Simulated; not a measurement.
The cell is COD entry 1537924, as deposited and not checked against the literature; nothing was relaxed.

A run of the program printed the following.

```
Yb: projections on atomic orbitals take those of the free atom [Kr 4d10] 4f14 5s2 5p6 5d0 6s2, of charge +0.00 (hamiltonian.pseudopotentials.projection_atoms); the dataset's partial waves leave at most 1.5e-4 of an orbital's norm unspanned inside its sphere
Yb, Pb: output.efg is read without spin–orbit coupling, which moves field gradients at and beside such atoms by some per cent and up to a factor of two; PAW files take it under magnetization.noncollinear and magnetization.spin_orbit
Engine: dft
Pseudopotentials: kind: paw
Pseudopotential: Yb, paw, valence charge 24, recommended cutoff 420 eV (normal)
Pseudopotential: Pb, paw, valence charge 14, recommended cutoff 420 eV (normal)
Functional definition: PBE
  parameter kappa = 0.804
  parameter beta = 0.06672455060314922
  exchange = pbe_x(kappa = kappa, mu = beta*pi^2/3)
  correlation = pbe_c(beta = beta)
Crystal: 2 atoms, lattice volume = 57.442 Å³
Basis set: ecut = 420 eV, 1111 PW (Γ), exchange–correlation on 50×50×60 points (8 copies of the dense FFT grid, shifted against one another)
Bands: 23, of which v1, the nominal top of the filled ones, is band 19 counted from 1 (18 counted from 0)
Symmetry: 16 space group operations
Space group: P4/mmm (ITA 123), of the structure as read, at distance tolerance 3.9e-5 Å
k-points: 75 of 648
Non-local potential: Yb, projectors of the file, l = 0: 3, l = 1: 2, l = 2: 2, l = 3: 3
Non-local potential: Pb, projectors of the file, l = 0: 2, l = 1: 2, l = 2: 2, l = 3: 2
PAW form: soft (Blöchl's): semilocal exchange-correlation on the pseudo side does not see the compensation charge
PAW one-centre angular grid: Yb, 590 points (default); XC on 64 Gauss nodes
PAW one-centre angular grid: Pb, 590 points (default); XC on 64 Gauss nodes
Initial density: superposition of atomic densities (neutral atoms: chi_scale 0, normalization atom), corrected by the library's trained network
Initial wavefunctions: pseudopotential atomic-orbital guess
Functional: x = pbe(κ = 0.804, μ = 0.2195149727645171), c = pbe(β = 0.06672455060314922)
SCF iter   1: F=—  HF=-25702.406848 eV  |F-HF|=—  |Δ(HF+E_count)|=         —  Δρ=8.14e-3  dr2=3.61e-2  ethr=1.77e-3  ⟨swp⟩=5.5  Hψ=7499  notcnv=0
preconditioner: auto → Kerker (q_TF=auto, 2.547 Å⁻¹)  [metal: Δε(μ)=0.063 eV  Ē_g=11.997 eV  σ=0.050 eV  W_gap=0.29  n_scr=18 (ndim 8)  ℏωp=29.4 eV  f_vac=0.000  D(μ)=1.21/eV (n_scr^D=6)]
SCF iter   2: F=—  HF=-25702.399584 eV  |F-HF|=—  |Δ(HF+E_count)|=   7.26e-3  Δρ=2.85e-3  dr2=5.66e-3  ethr=9.49e-5  ⟨swp⟩=2.1  Hψ=3917  notcnv=0
SCF iter   3: F=—  HF=-25702.398273 eV  |F-HF|=—  |Δ(HF+E_count)|=   1.31e-3  Δρ=1.57e-3  dr2=2.25e-3  ethr=1.49e-5  ⟨swp⟩=1.0  Hψ=1745  notcnv=0
SCF iter   4: F=—  HF=-25702.397769 eV  |F-HF|=—  |Δ(HF+E_count)|=   5.04e-4  Δρ=2.12e-4  dr2=5.62e-5  ethr=5.91e-6  ⟨swp⟩=2.0  Hψ=2420  notcnv=0
SCF iter   5: F=—  HF=-25702.397812 eV  |F-HF|=—  |Δ(HF+E_count)|=   4.31e-5  Δρ=1.44e-4  dr2=1.49e-5  ethr=1.48e-7  ⟨swp⟩=2.2  Hψ=3169  notcnv=0
SCF iter   6: F=—  HF=-25702.397796 eV  |F-HF|=—  |Δ(HF+E_count)|=   1.56e-5  Δρ=7.50e-5  dr2=2.79e-6  ethr=3.92e-8  ⟨swp⟩=2.0  Hψ=3148  notcnv=0
SCF iter   7: F=—  HF=-25702.397795 eV  |F-HF|=—  |Δ(HF+E_count)|=   1.49e-6  Δρ=2.46e-5  dr2=3.10e-7  ethr=7.33e-9  ⟨swp⟩=2.0  Hψ=3160  notcnv=0
SCF iter   8: F=-25702.397795 eV  HF=-25702.397795 eV  |F-HF|=4.31e-9  |Δ(HF+E_count)|=   6.75e-8  Δρ=3.80e-6  dr2=1.12e-8  ethr=2.63e-10  ⟨swp⟩=7.5  Hψ=9452  notcnv=0
SCF 1 converged in 8 iterations: F = -25702.397795 eV  dr2 = 1.12e-8
  greatest PAW one-centre occupation: 0.996 electrons in one spin orbital (limit 2), on the Yb atom at site 0 (counted from 0), in its partial waves of l = 0
NSCF: frozen V_eff on 65 k-points
SCF converged after 8 iterations
Free energy (F): -25702.397795 eV
Harris-Foulkes:  -25702.397795 eV  (|F-HF|=4.31e-9)
Internal energy: -25702.382848 eV  (E = F + TS)
E sigma→0 (E₀):  -25702.390322 eV
Entropy (-TS):   -0.014946 eV (-7.473 meV/atom)
Fermi energy:    12.664336 eV
--- Per-component energies (eV) ---
  E_band       = 37.811544
  E_kinetic    = 647.241984
  E_local      = -7086.880505  (includes V_loc(G=0)·N_el)
  E_nonlocal   = 899.040361
  E_hartree    = 3068.850052
  E_xc         = -384.542723
  E_vxc        = -336.780684  (∫ρ·V_xc dr)
  E_paw        = -17762.199843  (= ΣΔE_a)
  E_vpaw       = -222.514271  (= ΣTr[D̂ρ^β])
  E_aug_tail   = 0.000054  (compensation charges beyond the density's cutoff)
  E_ewald      = -5083.892230
  E_smearing   = -0.014946  (= −TS)
  E_closure    = -0.000000  (closes the sum)
  Σ components = -25702.397795   (vs F -25702.397795, Δ=0.00e0)
--- Forces (eV/Å), atoms counted from 1 ---
  atom   1  Yb     0.00000000     0.00000000     0.00000000
  atom   2  Pb    -0.00000000     0.00000000     0.00000000
  max |Σ_I F_I| component: 9.39e-29 eV/Å
--- Stress (GPa, compression-positive) ---
        0.924796       0.000000       0.000000
        0.000000       0.924796       0.000000
        0.000000       0.000000       0.739643
  P = ⅓ Tr σ = 0.8631 GPa (8.631 kbar)
--- PAW observables at the nuclei: V_zz in 10²¹ V/m², potentials from the cell's mean, atoms counted from 1 ---
  atom   1  Yb V_zz =    -2.448835   η = 0.0000   by run symmetry: allowed
            electrostatic potential = -13562.880246 V   contact ρ = 6428960.048291 e/Å³
  atom   2  Pb V_zz =   -38.222843   η = 0.0000   by run symmetry: allowed
            electrostatic potential = -17482.697170 V   contact ρ = 16532168.018738 e/Å³
--- Band table (eV; the first three rows and the last of 75) ---
  k-point 0: bands = ["-38.9409", "-11.3210", "-11.2306", "-11.2306", "-4.0843", "-3.9439", "-3.8803", "-3.8803", "-3.8792", "2.4307", "11.9291", "12.2306", "12.2594", "12.2594", "12.2711", "12.2711", "12.2894", "12.3419", "12.8434", "13.5421", "15.8809", "15.8809", "16.2209"]
  k-point 1: bands = ["-38.9409", "-11.3272", "-11.2307", "-11.2307", "-4.0839", "-3.9390", "-3.8795", "-3.8795", "-3.8791", "2.5383", "10.7399", "12.2293", "12.2626", "12.2626", "12.2732", "12.2754", "12.2754", "12.2897", "13.5602", "13.9471", "15.4993", "15.4993", "16.7205"]
  k-point 2: bands = ["-38.9407", "-11.3420", "-11.2309", "-11.2309", "-4.0830", "-3.9272", "-3.8787", "-3.8778", "-3.8778", "2.8283", "9.3115", "12.2261", "12.2626", "12.2669", "12.2669", "12.2905", "12.2908", "12.2908", "13.6051", "14.9440", "14.9440", "14.9915", "18.0608"]
  k-point 74: bands = ["-38.9241", "-11.4457", "-11.4454", "-11.2994", "-4.0075", "-3.9377", "-3.9354", "-3.7916", "-3.7690", "5.8899", "10.2333", "10.3902", "10.4816", "12.2574", "12.2589", "12.2914", "12.2974", "12.2981", "12.3229", "12.3356", "15.8468", "16.1695", "16.3093"]
--- Löwdin populations: 2 sites ---
  site symbol       q [e]
     0     Yb     23.9994
     1     Pb     13.9458
  spilling = 0.001443 (of n_electrons = 38.000000)
--- Bader charges: 2 sites ---
  site symbol  charge [e]  shift [e]
     0     Yb      1.1294     0.0000
     1     Pb     -1.1294     0.0000
  estimated error of the sums over rays = 2.3e-4 e
```

The cell and starting positions:

```
CELL_PARAMETERS angstrom
3.59564 0.00000 0.00000
0.00000 3.59564 0.00000
0.00000 0.00000 4.44300
ATOMIC_POSITIONS crystal
Yb 0.50000 0.50000 0.50000
Pb 0.00000 0.00000 0.00000
```

Parts of the input that the log doesn't repeat:

```yaml
  band_path:
    path:
      - [0.0, 0.0, 0.0]
      - [0.0, 0.5, 0.0]
      - [0.5, 0.5, 0.0]
      - [0.0, 0.0, 0.0]
      - [0.0, 0.0, 0.5]
      - [0.0, 0.5, 0.5]
      - [0.5, 0.5, 0.5]
      - [0.0, 0.0, 0.5]
      - [0.0, 0.5, 0.0]
    npoints: 8
output:
  forces: true
  stress: true
  eigenvalues: true
  efg: { contact_densities: true }
  populations: true
  bader: true
  dos: { projected: true, de: 0.2, e_range: [-14, 8] }
```

(1) Write the input that produced this log.

Results:

(1) 
```yaml
crystal:
  lattice:
    - [3.5956379823, 0.0, 0.0]
    - [0.0, 3.5956379823, 0.0]
    - [0.0, 0.0, 4.443]
  atoms:
    - { symbol: Yb, position: [0.5, 0.5, 0.5] }
    - { symbol: Pb, position: [0.0, 0.0, 0.0] }
kpoints:
  mp_grid: { grid: [9, 9, 8] }
  band_path:
    path:
      - [0.0, 0.0, 0.0]
      - [0.0, 0.5, 0.0]
      - [0.5, 0.5, 0.0]
      - [0.0, 0.0, 0.0]
      - [0.0, 0.0, 0.5]
      - [0.0, 0.5, 0.5]
      - [0.5, 0.5, 0.5]
      - [0.0, 0.0, 0.5]
      - [0.0, 0.5, 0.0]
    npoints: 8
scf:
  occupations: { method: fermi_dirac, width: 0.05 }
hamiltonian:
  xc: pbe
  pseudopotentials: { kind: paw }
output:
  forces: true
  stress: true
  eigenvalues: true
  efg: { contact_densities: true }
  populations: true
  bader: true
  dos: { projected: true, de: 0.2, e_range: [-14, 8] }
```
This is the input that was run; digits and keys that the log doesn't show could differ in an equivalent one.

Time and hardware: the run behind this (2 atoms in its input) took 16 s on one thread (processor not recorded). The program was a development build.
